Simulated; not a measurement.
Crystal: NaCrO2.

```xyz
4
Lattice="1.4954 0.8634 5.2541 -1.4954 0.8634 5.2541 0.0000 -1.7267 5.2541" Properties=species:S:1:pos:R:3 pbc="T T T"
Cr    0.0000    0.0000    0.0000
Na    0.0000    0.0000    7.8812
O     0.0000    0.0000   11.5507
O     0.0000    0.0000    4.2116
```

The cell is a database's computed one.

```yaml
Program: an electronic-structure code
Task: relaxation of cell and atoms
Functional: PBE
Potentials_or_basis: built-in PAW
Cutoff: "420 eV (not typed: the program's choice for these potentials)"
k_mesh: 10 × 10 × 10
Occupations: fermi-dirac, width 0.05 eV
Spin: collinear spin, ferromagnetic start
Starting_moments: "[3.0, 0.0, 0.0, 0.0] μB"
```

At the start: volume 10.18 Å³/atom.

Q: Where does the relaxation end?

A: It ends after 7 steps and the volume is 10.52 Å³/atom (+3.4 %); space group R-3m (No. 166, to 0.05 Å); moment 3.00 μB per cell.

The path:
| step | energy change (eV) | largest force (eV/Å) | volume (Å³) |
| --- | --- | --- | --- |
| 1 | 0.0000 | 0.0400 | 40.70 |
| 2 | -0.0111 | 0.0071 | 41.41 |
| 3 | -0.0123 | 0.0044 | 41.98 |
| 4 | -0.0123 | 0.0004 | 42.00 |
| 5 | -0.0184 | 0.0006 | 42.00 |
| 6 | -0.0182 | 0.0000 | 42.08 |
| 7 | -0.0185 | 0.0000 | 42.08 |

Final structure:
```xyz
4
Lattice="1.5101 0.8719 5.3260 -1.5101 0.8719 5.3260 0.0000 -1.7438 5.3260" Properties=species:S:1:pos:R:3 pbc="T T T"
Cr    0.0000    0.0000    0.0000
Na    0.0000    0.0000    7.9890
O     0.0000    0.0000   11.6909
O     0.0000    0.0000    4.2871
```

Caveat: the plane-wave basis is chosen anew once the cell has moved, so the energies of steps on either side of that aren't comparable; the pressure holds a Pulay correction of +0.6 GPa for the finite cutoff; a cell with one magnetic atom can't hold antiferromagnetic order, which such compounds often take.

Run time: the PBE cell relaxation behind this (4 atoms in its input) took 15 s on 2 threads of AMD EPYC 9R45 (Zen 5), with a peak memory of 0.54 GiB. Launch command: `dft run input.yaml --threads 2 --pin off --max-ram 5632MiB --backend cpu --events-out ev --progress --plain --runs-dir out`. The host was shared with other jobs. The program was a development build.
